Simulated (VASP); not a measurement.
## BeTe: single point with PBE

The system is BeTe.

```xyz
4
Lattice="3.9905 0.0000 0.0000 -1.9952 3.4559 0.0000 0.0000 0.0000 6.5856" Properties=species:S:1:pos:R:3 pbc="T T T"
Be    1.9952    1.1520    3.2972
Be    0.0000    2.3039    0.0044
Te    1.9952    1.1520    5.7580
Te    0.0000    2.3039    2.4652
```

The cell comes from a database or a generator and needn't be the stable form of this composition.

- Program: VASP 6.6.1
- Task: single point
- Functional: PBE
- Potentials or basis: VASP PAW PBE potentials, release 64 (Be, Te)
- Cutoff: 520 eV
- k mesh: 9 × 9 × 4
- Occupations: gaussian, width 0.02 eV
- Spin: no spin polarisation

```json
{"Pressure": "0.1 GPa", "Band gap on the k mesh": "2.25 eV, indirect (least direct gap 2.72 eV)"}
```

Levels at points of the mesh, in eV from the valence-band top:
```tsv
k point	band 4	band 5	band 6	band 7	band 8	band 9	band 10	band 11	band 12	band 13
(0.00, 0.00, 0.00)	-1.21	-1.21	-0.18	0.00	0.00	2.72	3.39	3.39	3.44	4.00
(0.00, 0.00, 0.50)	-3.39	-0.69	-0.69	-0.69	-0.69	3.19	3.19	4.21	4.21	4.21
```

Wall time 24 s on 1 thread of Intel(R) Xeon(R) 6975P-C (Granite Rapids), on a shared host, peak memory 0.22 GiB.

Caveat: spin-orbit coupling is left out, which moves the levels of the heavy elements; an odd mesh through Γ misses points on the zone boundary, where band edges often lie.
